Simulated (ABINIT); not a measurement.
The system is NbRu3.

```
CELL_PARAMETERS angstrom
2.77506 0.00000 0.00000
-1.38753 2.40327 0.00000
0.00000 0.00000 9.01327
ATOMIC_POSITIONS crystal
Ru 0.33333 0.66667 0.23509
Ru 0.33333 0.66667 0.76491
Ru 0.00000 0.00000 0.00000
Nb 0.00000 0.00000 0.50000
```

The cell comes from a database or a generator and needn't be the stable form of this composition.

| Property | Result |
| --- | --- |
| Program | ABINIT 10.8.3 (patched build) |
| Task | relaxation of cell and atoms |
| Functional | PBEsol |
| Potentials or basis | PseudoDojo NC SR PBEsol v0.4.1 standard |
| Cutoff | 1143 eV |
| k mesh | 7 × 7 × 2 |
| Occupations | fermi-dirac, width 0.05 eV |
| Spin | no spin polarisation |

At the start: pressure -12.0 GPa; volume 15.03 Å³/atom.

Question: Where does the relaxation end?

Answer: Over 8 steps the energy falls by 26.8 meV/atom and the volume is 14.37 Å³/atom (-4.4 %); space group P-6m2 (No. 187, to 0.05 Å).

The path:
| step | energy change (eV) | largest force (eV/Å) | pressure (GPa) | volume (Å³) |
| --- | --- | --- | --- | --- |
| 1 | 0.0000 | 0.3317 | -11.96 | 60.11 |
| 2 | -0.1018 | 0.1598 | -2.47 | 57.94 |
| 3 | -0.1016 | 0.2824 | 0.18 | 57.55 |
| 4 | -0.1058 | 0.1039 | -0.82 | 57.61 |
| 5 | -0.1064 | 0.0743 | -0.46 | 57.55 |
| 6 | -0.1069 | 0.0038 | 0.02 | 57.48 |
| 7 | -0.1070 | 0.0043 | 0.03 | 57.48 |
| 8 | -0.1070 | 0.0004 | -0.01 | 57.48 |

Final structure:
```
CELL_PARAMETERS angstrom
2.73260 0.00000 0.00000
-1.36630 2.36650 0.00000
0.00000 0.00000 8.88872
ATOMIC_POSITIONS crystal
Ru 0.33333 0.66667 0.23364
Ru 0.33333 0.66667 0.76636
Ru 0.00000 0.00000 0.00000
Nb 0.00000 0.00000 0.50000
```

Caveat: the k mesh is coarse (spacing up to 0.37 Å⁻¹), so the values aren't converged.

Time and hardware: the PBEsol cell relaxation behind this (4 atoms in its input) took 10 min on 4 MPI ranks of Intel Xeon Platinum 8488C (Sapphire Rapids). Launch command: `mpirun --bind-to none -np 4 abinit run.abi > log 2>&1`. The host was shared, so the time is rough.
